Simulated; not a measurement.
# Zn3WN4: gradients and densities at the nuclei

What field gradients would nuclear probes meet in Zn3WN4? The gradients are computed first, then checked by further runs. The cell is a computed entry of the Materials Project. Planned: a single point, then r2SCAN.

Method: DFT, PBE, plane-wave PAW, default files, scalar-relativistic, as far as a step names no other.

1 further run of the same task is left out (it didn't finish).

## 1. The structure to begin with

The structure is orthorhombic, space group Pmn2_1 (No. 31). Conventional cell: a = 6.523 Å, b = 5.643 Å, c = 5.322 Å, α = 90.00°, β = 90.00°, γ = 90.00°. Zn (site symmetry 1) is surrounded by 4 N at 2.02 to 2.04 Å. Zn (site symmetry m) is surrounded by 4 N at 2.03 to 2.07 Å. W (site symmetry m) is surrounded by 4 N at 1.87 to 1.89 Å. Around N (site symmetry 1) lie 1 W at 1.89 Å and 3 Zn at 2.02 to 2.04 Å. N (site symmetry m) is surrounded by 1 W at 1.88 Å and 3 Zn at 2.04 Å. N (site symmetry m) is surrounded by 1 W at 1.87 Å and 3 Zn at 2.04 to 2.07 Å.

Coordinates:

```
CELL_PARAMETERS angstrom
6.52297 0.00000 0.00000
0.00000 5.64332 0.00000
0.00000 0.00000 5.32211
ATOMIC_POSITIONS crystal
Zn 0.25141 0.83246 0.73070
Zn 0.24859 0.16754 0.23070
Zn 0.74859 0.83246 0.73070
Zn 0.75141 0.16754 0.23070
Zn 0.00000 0.33323 0.72971
Zn 0.50000 0.66677 0.22971
W 0.00000 0.67020 0.22929
W 0.50000 0.32980 0.72929
N 0.76290 0.82682 0.11320
N 0.73710 0.17318 0.61320
N 0.23710 0.82682 0.11320
N 0.26290 0.17318 0.61320
N 0.00000 0.35650 0.11271
N 0.50000 0.64350 0.61271
N 0.00000 0.67108 0.57976
N 0.50000 0.32892 0.07976
```

## 2. First run, atoms as given

The input, input.yaml:

```yaml
crystal:
  lattice:
    - [6.52296927, 0.0, 0.0]
    - [0.0, 5.64332032, 0.0]
    - [0.0, 0.0, 5.32210519]
  atoms:
    - { symbol: Zn, position: [0.25140535, 0.8324648, 0.73070163] }
    - { symbol: Zn, position: [0.24859465, 0.1675352, 0.23070163] }
    - { symbol: Zn, position: [0.74859465, 0.8324648, 0.73070163] }
    - { symbol: Zn, position: [0.75140535, 0.1675352, 0.23070163] }
    - { symbol: Zn, position: [0.0, 0.3332292, 0.72970907] }
    - { symbol: Zn, position: [0.5, 0.6667708, 0.22970907] }
    - { symbol: W, position: [0.0, 0.6702042, 0.22928573] }
    - { symbol: W, position: [0.5, 0.3297958, 0.72928573] }
    - { symbol: "N", position: [0.76290229, 0.82682105, 0.11319528] }
    - { symbol: "N", position: [0.73709771, 0.17317895, 0.61319528] }
    - { symbol: "N", position: [0.23709771, 0.82682105, 0.11319528] }
    - { symbol: "N", position: [0.26290229, 0.17317895, 0.61319528] }
    - { symbol: "N", position: [0.0, 0.35649686, 0.11271362] }
    - { symbol: "N", position: [0.5, 0.64350314, 0.61271362] }
    - { symbol: "N", position: [0.0, 0.67108122, 0.57975875] }
    - { symbol: "N", position: [0.5, 0.32891878, 0.07975875] }
kpoints:
  mp_grid: { grid: [5, 5, 5] }
scf:
  occupations: { method: fermi_dirac, width: 0.02 }
hamiltonian:
  xc: pbe
  pseudopotentials: { kind: paw }
output:
  forces: true
  stress: true
  populations: true
  efg:
    quadrupole_moments_barn: { Zn: 0.122, "N": 0.02044 }
    contact_densities: true
```

The run is started by

```console
dft run input.yaml --threads 1 --pin off --max-ram 2560MiB --backend cpu --events-out ev --progress --plain --runs-dir out
```

Output:

```text
Warning: RAYON_NUM_THREADS=1 ignored (pool sized by the plan → 1); use --threads N
W: output.efg is read without spin–orbit coupling, which moves field gradients at and beside such atoms by some per cent and up to a factor of two; PAW files take it under magnetization.noncollinear and magnetization.spin_orbit
Engine: dft, aarch64-unknown-linux-gnu
Pseudopotentials: kind: paw
Pseudopotential: Zn, paw, valence charge 12, recommended cutoff 420 eV (normal), Zn.paw
Pseudopotential: W, paw, valence charge 14, recommended cutoff 420 eV (normal), W.paw
Pseudopotential: N, paw, valence charge 5, recommended cutoff 420 eV (normal), N.paw
Functional definition: PBE
  parameter kappa = 0.804
  parameter beta = 0.06672455060314922
  exchange = pbe_x(kappa = kappa, mu = beta*pi^2/3)
  correlation = pbe_c(beta = beta)
Crystal: 16 atoms, lattice volume = 195.913 Å³
Basis set: ecut = 420 eV, 3819 PW (Γ), exchange–correlation on 90×80×72 points (8 copies of the dense FFT grid, shifted against one another)
Bands: 86, of which v1, the nominal top of the filled ones, is band 70 counted from 1 (69 counted from 0)
Symmetry: 4 space group operations
Space group: Pmn21 (ITA 31), of the structure as read, at distance tolerance 5.8e-5 Å
k-points: 27 of 125 (time reversal used)
Non-local potential: Zn, projectors of the file, l = 0: 2, l = 1: 2, l = 2: 3, l = 3: 1
Non-local potential: W, projectors of the file, l = 0: 3, l = 1: 2, l = 2: 2, l = 3: 1
Non-local potential: N, projectors of the file, l = 0: 2, l = 1: 2, l = 2: 1
PAW form: soft (Blöchl's): semilocal exchange-correlation on the pseudo side does not see the compensation charge
PAW one-centre angular grid: Zn, 590 points (default); XC on 64 Gauss nodes
PAW one-centre angular grid: W, 590 points (default); XC on 64 Gauss nodes
PAW one-centre angular grid: N, 110 points (default); XC on 64 Gauss nodes
Initial density: superposition of atomic densities (neutral atoms: chi_scale 0, normalization atom), corrected by the library's trained network
Initial wavefunctions: pseudopotential atomic-orbital guess
Functional: x = pbe(κ = 0.804, μ = 0.2195149727645171), c = pbe(β = 0.06672455060314922)
SCF iter   1: F=—  HF=-43759.779446 eV  |F-HF|=—  |Δ(HF+E_count)|=         —  Δρ=2.60e-3  dr2=1.76e-2  ethr=1.77e-3  ⟨swp⟩=6.0  Hψ=9462  notcnv=0  defer=23
preconditioner: auto → Resta (q_TF=auto, 2.580 Å⁻¹)  ε∞=9.0  [insulator: Δε(μ)=2.592 eV  Ē_g=10.426 eV  σ=0.020 eV  W_gap=1.00  n_scr=60 (ndim 8)  ℏωp=29.5 eV  f_vac=0.008  D(μ)=0.00/eV (n_scr^D=0)  ε∞_Penn≈9.0]
SCF iter   2: F=—  HF=-43759.778602 eV  |F-HF|=—  |Δ(HF+E_count)|=   8.45e-4  Δρ=1.55e-3  dr2=7.28e-3  ethr=1.26e-5  ⟨swp⟩=1.5  Hψ=2989  notcnv=0  defer=263
SCF iter   3: F=—  HF=-43759.778249 eV  |F-HF|=—  |Δ(HF+E_count)|=   3.52e-4  Δρ=3.95e-4  dr2=2.36e-4  ethr=5.20e-6  ⟨swp⟩=2.1  Hψ=3674  notcnv=0  defer=263
SCF iter   4: F=—  HF=-43759.778185 eV  |F-HF|=—  |Δ(HF+E_count)|=   6.45e-5  Δρ=1.92e-4  dr2=5.79e-5  ethr=1.68e-7  ⟨swp⟩=2.0  Hψ=3615  notcnv=0  defer=263
SCF iter   5: F=—  HF=-43759.778174 eV  |F-HF|=—  |Δ(HF+E_count)|=   1.12e-5  Δρ=7.63e-5  dr2=1.65e-5  ethr=4.14e-8  ⟨swp⟩=2.0  Hψ=3450  notcnv=0  defer=263
SCF iter   6: F=—  HF=-43759.778177 eV  |F-HF|=—  |Δ(HF+E_count)|=   3.66e-6  Δρ=2.95e-5  dr2=2.40e-6  ethr=1.18e-8  ⟨swp⟩=2.7  Hψ=3750  notcnv=0  defer=263
SCF iter   7: F=—  HF=-43759.778178 eV  |F-HF|=—  |Δ(HF+E_count)|=   7.32e-7  Δρ=1.44e-5  dr2=2.65e-7  ethr=1.72e-9  ⟨swp⟩=2.0  Hψ=3505  notcnv=0  defer=263
SCF iter   8: F=-43759.778178 eV  HF=-43759.778178 eV  |F-HF|=1.69e-8  |Δ(HF+E_count)|=   7.96e-8  Δρ=3.20e-6  dr2=1.93e-8  ethr=7.14e-11  ⟨swp⟩=10.7  Hψ=11299  notcnv=0
SCF 1 converged in 8 iterations: F = -43759.778178 eV  dr2 = 1.93e-8
SCF converged after 8 iterations
Free energy (F): -43759.778178 eV
Harris-Foulkes:  -43759.778178 eV  (|F-HF|=1.69e-8)
Internal energy: -43759.778178 eV  (E = F + TS)
E sigma→0 (E₀):  -43759.778178 eV
Fermi energy:    10.902738 eV
--- Per-component energies (eV) ---
  E_band       = -71.128651
  E_kinetic    = 2722.086993
  E_local      = -13314.975074  (includes V_loc(G=0)·N_el)
  E_nonlocal   = 4062.164174
  E_hartree    = 5322.915782
  E_xc         = -1832.067625
  E_vxc        = -1393.065115  (∫ρ·V_xc dr)
  E_paw        = -29116.241823  (= ΣΔE_a)
  E_vpaw       = -2793.170786  (= ΣTr[D̂ρ^β])
  E_aug_tail   = -0.001549  (compensation charges beyond the density's cutoff)
  E_ewald      = -11603.659056
  E_smearing   = -0.000000  (= −TS)
  E_closure    = -0.000000  (closes the sum)
  Σ components = -43759.778178   (vs F -43759.778178, Δ=0.00e0)
--- Forces (eV/Å), atoms counted from 1 ---
  atom   1  Zn     0.00123782    -0.00488684    -0.00342368
  atom   2  Zn    -0.00123782     0.00488684    -0.00342368
  atom   3  Zn    -0.00123782    -0.00488684    -0.00342368
  atom   4  Zn     0.00123782     0.00488684    -0.00342368
  atom   5  Zn     0.00000000    -0.01540648    -0.00063813
  atom   6  Zn     0.00000000     0.01540648    -0.00063813
  atom   7  W      0.00000000    -0.00082706    -0.01761361
  atom   8  W      0.00000000     0.00082706    -0.01761361
  atom   9  N     -0.01446821     0.00843698    -0.00243857
  atom  10  N      0.01446821    -0.00843698    -0.00243857
  atom  11  N      0.01446821     0.00843698    -0.00243857
  atom  12  N     -0.01446821    -0.00843698    -0.00243857
  atom  13  N      0.00000000    -0.03068931    -0.00721081
  atom  14  N      0.00000000     0.03068931    -0.00721081
  atom  15  N      0.00000000     0.00335895     0.03717936
  atom  16  N     -0.00000000    -0.00335895     0.03717936
  max |Σ_I F_I| component: 1.54e-5 eV/Å
--- Stress (GPa, compression-positive) ---
        3.489803       0.000000       0.000000
        0.000000       3.593071       0.000000
        0.000000       0.000000       3.801859
  P = ⅓ Tr σ = 3.6282 GPa (36.282 kbar)
--- PAW observables at the nuclei: V_zz in 10²¹ V/m², potentials from the cell's mean, atoms counted from 1 ---
  atom   1  Zn V_zz =    +1.299789   η = 0.6429   by run symmetry: allowed   C_q = +3.8343 MHz
            electrostatic potential = -3947.136556 V   contact ρ = 166598.685600 e/Å³
  atom   2  Zn V_zz =    +1.299789   η = 0.6429   by run symmetry: allowed   C_q = +3.8343 MHz
            electrostatic potential = -3947.136556 V   contact ρ = 166598.685600 e/Å³
  atom   3  Zn V_zz =    +1.299789   η = 0.6429   by run symmetry: allowed   C_q = +3.8343 MHz
            electrostatic potential = -3947.136556 V   contact ρ = 166598.685600 e/Å³
  atom   4  Zn V_zz =    +1.299789   η = 0.6429   by run symmetry: allowed   C_q = +3.8343 MHz
            electrostatic potential = -3947.136556 V   contact ρ = 166598.685600 e/Å³
  atom   5  Zn V_zz =    +2.023885   η = 0.7561   by run symmetry: allowed   C_q = +5.9704 MHz
            electrostatic potential = -3947.103887 V   contact ρ = 166598.483728 e/Å³
  atom   6  Zn V_zz =    +2.023885   η = 0.7561   by run symmetry: allowed   C_q = +5.9704 MHz
            electrostatic potential = -3947.103887 V   contact ρ = 166598.483728 e/Å³
  atom   7  W  V_zz =    +2.509086   η = 0.1519   by run symmetry: allowed
            electrostatic potential = -14804.945722 V   contact ρ = 8822217.734611 e/Å³
  atom   8  W  V_zz =    +2.509086   η = 0.1519   by run symmetry: allowed
            electrostatic potential = -14804.945722 V   contact ρ = 8822217.734611 e/Å³
  atom   9  N  V_zz =    -1.516189   η = 0.1051   by run symmetry: allowed   C_q = -0.7494 MHz
            electrostatic potential = -518.629697 V   contact ρ = 1414.895033 e/Å³
  atom  10  N  V_zz =    -1.516189   η = 0.1051   by run symmetry: allowed   C_q = -0.7494 MHz
            electrostatic potential = -518.629697 V   contact ρ = 1414.895033 e/Å³
  atom  11  N  V_zz =    -1.516189   η = 0.1051   by run symmetry: allowed   C_q = -0.7494 MHz
            electrostatic potential = -518.629697 V   contact ρ = 1414.895033 e/Å³
  atom  12  N  V_zz =    -1.516189   η = 0.1051   by run symmetry: allowed   C_q = -0.7494 MHz
            electrostatic potential = -518.629697 V   contact ρ = 1414.895033 e/Å³
  atom  13  N  V_zz =    -1.461396   η = 0.2005   by run symmetry: allowed   C_q = -0.7223 MHz
            electrostatic potential = -518.668601 V   contact ρ = 1415.045827 e/Å³
  atom  14  N  V_zz =    -1.461396   η = 0.2005   by run symmetry: allowed   C_q = -0.7223 MHz
            electrostatic potential = -518.668601 V   contact ρ = 1415.045827 e/Å³
  atom  15  N  V_zz =    -1.553533   η = 0.0681   by run symmetry: allowed   C_q = -0.7678 MHz
            electrostatic potential = -518.720385 V   contact ρ = 1415.086135 e/Å³
  atom  16  N  V_zz =    -1.553533   η = 0.0681   by run symmetry: allowed   C_q = -0.7678 MHz
            electrostatic potential = -518.720385 V   contact ρ = 1415.086135 e/Å³
--- Band table (eV; the first three rows and the last of 27) ---
  k-point 0: bands = ["-64.1343", "-64.1343", "-28.5454", "-28.5442", "-28.5338", "-28.5335", "-28.5288", "-28.5269", "-5.1637", "-4.0275", "-3.8234", "-3.8139", "-3.7988", "-3.4622", "-3.4481", "-3.4162", "3.4935", "3.5894", "3.6529", "3.6921", "3.6987", "3.7009", "3.8092", "3.8287", "3.8902", "3.9118", "3.9314", "3.9426", "4.0460", "4.0856", "4.1135", "4.1881", "4.1887", "4.3135", "4.3625", "4.3887", "4.4078", "4.4462", "4.4478", "4.4616", "4.4764", "4.5382", "4.5473", "4.6229", "4.6835", "4.6888", "4.7817", "5.0284", "5.1547", "5.4565", "5.7528", "5.7556", "6.2709", "6.4249", "6.4255", "6.5208", "7.0765", "7.0988", "7.1783", "7.4563", "7.5115", "7.7828", "7.8005", "8.1170", "8.2146", "8.2555", "8.3900", "8.5968", "8.7998", "9.4442", "12.1916", "12.5771", "13.0664", "13.2830", "13.3920", "13.5536", "14.2358", "14.6614", "14.7032", "14.8265", "15.0930", "15.4529", "16.4208", "16.6454", "17.1225", "17.3892"]
  k-point 1: bands = ["-64.1343", "-64.1343", "-28.5455", "-28.5445", "-28.5338", "-28.5335", "-28.5286", "-28.5271", "-5.0475", "-4.0648", "-3.8152", "-3.7841", "-3.7715", "-3.4908", "-3.4722", "-3.4416", "3.4457", "3.5909", "3.6033", "3.6690", "3.6955", "3.7011", "3.7122", "3.7352", "3.8250", "3.8727", "3.8884", "3.9126", "3.9534", "4.0398", "4.0422", "4.0918", "4.1066", "4.2337", "4.2405", "4.3444", "4.3510", "4.4454", "4.4522", "4.4981", "4.5159", "4.5519", "4.5563", "4.6390", "4.6788", "4.6938", "4.9000", "4.9801", "5.1569", "5.4110", "5.4134", "5.7556", "6.4050", "6.5016", "6.5868", "6.7463", "6.8568", "7.1779", "7.2993", "7.6042", "7.6106", "7.6294", "7.9467", "8.1981", "8.4397", "8.6080", "8.6517", "8.7726", "8.8780", "9.4574", "12.3865", "12.6175", "12.9549", "13.1743", "13.3516", "13.7943", "14.2153", "14.6798", "14.7076", "15.0565", "15.0669", "15.3867", "16.1018", "16.7265", "16.8313", "17.3762"]
  k-point 2: bands = ["-64.1343", "-64.1343", "-28.5454", "-28.5450", "-28.5337", "-28.5336", "-28.5281", "-28.5276", "-4.7382", "-4.3497", "-3.6865", "-3.6851", "-3.6668", "-3.5723", "-3.5533", "-3.5274", "3.3726", "3.4229", "3.5428", "3.5468", "3.5536", "3.5736", "3.6775", "3.6839", "3.7479", "3.7645", "3.8091", "3.8276", "3.9661", "3.9922", "4.0060", "4.0866", "4.0939", "4.1620", "4.2580", "4.2718", "4.2803", "4.3469", "4.4019", "4.4741", "4.5599", "4.5779", "4.6218", "4.6533", "4.6668", "4.6934", "4.9147", "4.9438", "5.1572", "5.2067", "5.3915", "5.5120", "6.3524", "6.4299", "6.8433", "6.9723", "7.0414", "7.1802", "7.4238", "7.4321", "7.8779", "7.9458", "8.3413", "8.4632", "8.7473", "8.8769", "8.9584", "9.0185", "9.1224", "9.4318", "12.4711", "12.6042", "12.9381", "12.9589", "13.3519", "14.0982", "14.2443", "14.6285", "14.7534", "14.9093", "15.3078", "15.4007", "16.0132", "16.2260", "17.1864", "17.4179"]
  k-point 26: bands = ["-64.1343", "-64.1343", "-28.5453", "-28.5452", "-28.5338", "-28.5338", "-28.5279", "-28.5278", "-4.2545", "-4.1408", "-3.8830", "-3.8342", "-3.7679", "-3.6899", "-3.6591", "-3.5908", "3.3383", "3.3698", "3.4030", "3.4240", "3.5218", "3.5538", "3.5981", "3.6062", "3.8712", "3.9095", "3.9478", "3.9672", "3.9827", "3.9963", "4.0163", "4.0332", "4.0583", "4.0802", "4.1443", "4.1708", "4.2231", "4.2760", "4.3515", "4.3806", "4.5461", "4.5585", "4.5709", "4.5860", "4.6055", "4.6211", "4.9258", "4.9686", "5.1415", "5.1870", "5.2817", "5.3960", "6.4715", "6.5731", "6.7550", "6.8731", "7.3842", "7.4507", "7.7701", "7.8799", "8.0717", "8.1485", "8.4269", "8.5924", "8.7788", "8.8671", "8.9373", "9.0889", "9.1429", "9.2368", "12.4039", "12.4572", "12.9947", "13.0254", "13.6625", "13.7465", "14.2993", "14.4169", "14.7266", "14.8908", "15.7254", "15.8979", "16.2521", "16.5308", "16.6582", "16.7541"]
--- Löwdin populations: 16 sites ---
  site symbol       q [e]
     0     Zn     10.5960
     1     Zn     10.5960
     2     Zn     10.5960
     3     Zn     10.5960
     4     Zn     10.6015
     5     Zn     10.6015
     6      W     12.7021
     7      W     12.7021
     8      N      6.2327
     9      N      6.2327
    10      N      6.2327
    11      N      6.2327
    12      N      6.2219
    13      N      6.2219
    14      N      6.2106
    15      N      6.2106
  spilling = 0.008664 (of n_electrons = 140.000000)
```

Run time: 85 s. Hardware: 1 thread of Arm Neoverse V1, shared host; peak memory 0.64 GiB.

At the end: gap on the mesh 2.59 eV, largest force 0.037 eV/Å, pressure 3.6 GPa.

Like atoms gathered into sites:

| site | atoms | first shell | V_zz (10²¹ V/m²) | η | C_Q (MHz) |
| --- | --- | --- | --- | --- | --- |
| Zn1 | 1, 2, 3, 4 | 4 N at 2.02–2.04 Å; also 1 N at 3.29 Å | 1.30 | 0.64 | 3.83 (⁶⁷Zn) |
| Zn5 | 5, 6 | 4 N at 2.03–2.07 Å; also 1 N at 3.29 Å | 2.02 | 0.76 | 5.97 (⁶⁷Zn) |
| W | 7, 8 | 4 N at 1.87–1.89 Å | 2.51 | 0.15 | – |
| N9 | 9, 10, 11, 12 | 1 W at 1.89 Å, 3 Zn at 2.02–2.04 Å; also 1 Zn at 3.29 Å | -1.52 | 0.11 | -0.749 (¹⁴N) |
| N13 | 13, 14 | 1 W at 1.88 Å, 3 Zn at 2.04 Å; also 1 Zn at 3.29 Å | -1.46 | 0.20 | -0.722 (¹⁴N) |
| N15 | 15, 16 | 1 W at 1.87 Å, 3 Zn at 2.04–2.07 Å | -1.55 | 0.07 | -0.768 (¹⁴N) |

V_zz is the principal component of the electric field gradient with the largest magnitude, η = (V_xx − V_yy)/V_zz and C_Q = eQV_zz/h. Q values from Pyykkö, Mol. Phys. 116, 1328 (2018). A dash under C_Q marks elements without a common quadrupolar isotope.

Direction of the V_zz axis (Cartesian unit vector):

| site | atom | x | y | z |
| --- | --- | --- | --- | --- |
| Zn1 | 1 | 0.98 | 0.18 | -0.03 |
| Zn5 | 5 | 0.00 | 0.99 | 0.11 |
| W | 7 | 0.00 | -0.57 | 0.82 |
| N9 | 9 | 0.78 | -0.52 | 0.35 |
| N13 | 13 | 0.00 | 0.95 | 0.32 |
| N15 | 15 | 0.00 | -0.06 | 1.00 |

(Continued in part 2 of 2.)
